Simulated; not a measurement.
Runs of the program on AlGaN2. The structure is trigonal, space group P3m1 (No. 156). Conventional cell: a = 3.145 Å, b = 3.145 Å, c = 5.097 Å, α = 90.00°, β = 90.00°, γ = 120.00°. Ga (site symmetry 3m) is surrounded by 4 N at 1.93 to 1.96 Å. Around Al (site symmetry 3m) lie 4 N at 1.89 to 1.90 Å. Around N (site symmetry 3m) lie 1 Al at 1.89 Å and 3 Ga at 1.93 Å. N (site symmetry 3m) has 3 Al at 1.90 Å and 1 Ga at 1.96 Å as nearest neighbours. The cell comes from a database or a generator and needn't be the stable form of this composition.

| task | level | cell | points for each segment of the path | gap on the mesh (eV) | pressure (GPa) | relaxed volume (Å³/atom) | largest force (eV/Å) |
| --- | --- | --- | --- | --- | --- | --- | --- |
| relaxation of cell and atoms | PBE0 | relaxed | - | (c) | 0.0 | 10.87 | 0.01 |
| relaxation of cell and atoms | HSE06 | relaxed | - | 4.24 | 0.0 | 10.88 | 0.01 |
| band structure | HSE06 | as given | 4 | (a) | -0.7 | - | 0.12 |
| band structure | PBE0 | as given | 4 | (b) | -0.9 | - | 0.12 |

Alike in all rows: potentials or basis built-in PAW; no spin polarisation; k mesh 6 × 6 × 4; cutoff (eV) 420; smearing fermi-dirac 0.05 eV.

Estimate the missing entries.

(a) 4.19; (b) 4.90; (c) 4.95.

Caveats: the PAW data sets come from PBE, with cores solved anew for the run's functional, which leaves a small shift of forces and pressure; the plane-wave basis is chosen anew once the cell has moved, so the energies of steps on either side of that aren't comparable (some runs); the thresholds are loose for stress (some runs).

A k mesh can miss the band edges, and the runs leave out spin-orbit coupling on Ga.

Wall times with 4 atoms in the input: PBE0 band structure, 39 s; HSE06 band structure, 47 s; HSE06 cell relaxation, 63 s; PBE0 cell relaxation, 95 s. They ran on one NVIDIA H100 GPU, with 2 threads of AMD EPYC 7R13 (Zen 3). Each time covers all that its run computed. The hosts were shared, so the times are rough. The program was a development build.
